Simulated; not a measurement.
Superlattices of relaxed bulk Al (Im-3m, not its usual structure, 16.58 Å³/atom, gap on the mesh 0.00 eV) and Ti in the same structure; m/n counts planes of the exchanged element, first for Al. Cell and atoms are relaxed, and the formation energy counts from both relaxed end members.

All numbers below come from DFT PBEsol, scalar-relativistic, plane waves, PAW.

Cutoff 420 eV; k points 12×12×12 on the computed 2-atom cell (Γ-centred); Gaussian smearing, width 0.10 eV; no spin polarisation.

Start (1/1 along [111]):

```xyz
2
Lattice="2.2710 -1.3111 -1.8542 0.0000 2.6223 -1.8542 2.2710 1.3111 1.8542" Properties=species:S:1:pos:R:3 pbc="T T T"
Al    4.5419    2.6223   -1.8542
Ti    2.2710    1.3111   -0.9271
```

Q: What does the relaxation give?

A: The free energy falls by 15 meV/atom.

| Quantity | Value |
| --- | --- |
| formation energy (meV/atom) | -369.0 |
| volume (Å³/atom) | 15.72 |
| gap on the mesh (eV) | 0 |

Relaxed structure:
```yaml
crystal:
  lattice:
    - [2.23195, -1.28862, -1.82238]
    - [0.00000, 2.57723, -1.82238]
    - [2.23195, 1.28862, 1.82238]
  atoms:
    - { symbol: Al, position: [0.00000, 0.00000, 0.00000] }
    - { symbol: Ti, position: [0.50000, 0.50000, 0.50000] }
```

Small energy differences in metals hang on the k mesh (about 10 mJ/m² or 1 to 2 meV/atom on the mesh of the relaxation).

It took 4.6 s on 2 threads of Arm Neoverse V2, with other jobs on the host, peak memory 0.34 GiB.